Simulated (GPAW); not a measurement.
Runs of GPAW 26.7.0 on CsI. Symmetry: Pm-3m, No. 221, cubic system. The conventional cell has a = 4.567 Å, b = 4.567 Å, c = 4.567 Å, α = 90.00°, β = 90.00°, γ = 90.00°. Cs (site symmetry m-3m) is surrounded by 8 I at 3.95 Å. Around I (site symmetry m-3m) lie 8 Cs at 3.95 Å. 

```tsv
task	level	potentials or basis	cell	smearing	optimizer	fmax	max steps	convergence	band path	gap on the mesh (eV)	pressure (GPa)	V0 of scaled cells (Å³/atom)	B0 (GPa)
single point	RPBE	the program's PAW data sets (release 1.2.1) made for this functional, pw	as given	gaussian 0.05 eV	-	-	-	-	-	(b)	(c)	-	-
equation of state	PW91+D3(BJ)	PAW data sets generated in the run's folder for this functional, pw	as given	fermi-dirac 0.05 eV	-	-	-	-	-	-	-	48.17	11
relaxation of cell and atoms	revPBE	the program's PAW data sets (release 1.2.1) made for this functional, pw	relaxed	fermi-dirac 0.05 eV	LBFGS	0.05 eV/Å	100	density=1e-05 forces=0.0001	-	3.68	0.0	-	-
band structure	LDA	PAW data sets generated in the run's folder for this functional, pw	as given	fermi-dirac 0.05 eV	-	-	-	-	GXMGRX,MR	3.53	-1.4	-	-
single point	LDA	the program's PAW data sets (release 1.2.1) made for this functional, pw	as given	gaussian 0.05 eV	-	-	-	-	-	3.53	-1.4	-	-
equation of state	revPBE+D3(BJ)	the program's PAW data sets (release 1.2.1) made for this functional, pw	as given	fermi-dirac 0.05 eV	-	-	-	-	-	-	-	49.28	10
band structure	PBE	GPAW PAW data sets (gpaw-data 1.2.1), pw	as given	fermi-dirac 0.05 eV	-	-	-	-	GXMGRX,MR	3.89	(a)	-	-
```

Alike in all rows: no spin polarisation; k mesh 6 × 6 × 6; cutoff (eV) 600.

**Question.** Estimate the missing entries.

**Answer.** (a) 0.8; (b) 4.18; (c) 2.1.

Caveats: spin-orbit coupling is left out, which moves the levels of the heavy elements (some runs); the real-space grid changes only in steps as the cell moves (some runs); the volume moved by over 15 % at a fixed basis, so the end points are rough (some runs); the volume moved by +18 % from the deposited cell, more than functionals usually miss (some runs).

A k mesh can miss the band edges, and the runs leave out spin-orbit coupling on Cs, I.

Wall-clock times with 2 atoms in the input: LDA single point, 16 s; RPBE single point, 18 s; revPBE cell relaxation, 72 s; LDA band structure, 1.8 min; PBE band structure, 1.9 min; PW91+D3(BJ) equation of state, 1.9 min; revPBE+D3(BJ) equation of state, 2.2 min. They ran on one thread of Arm Neoverse V1. Each time covers all that its run computed. The hosts were shared with other jobs.
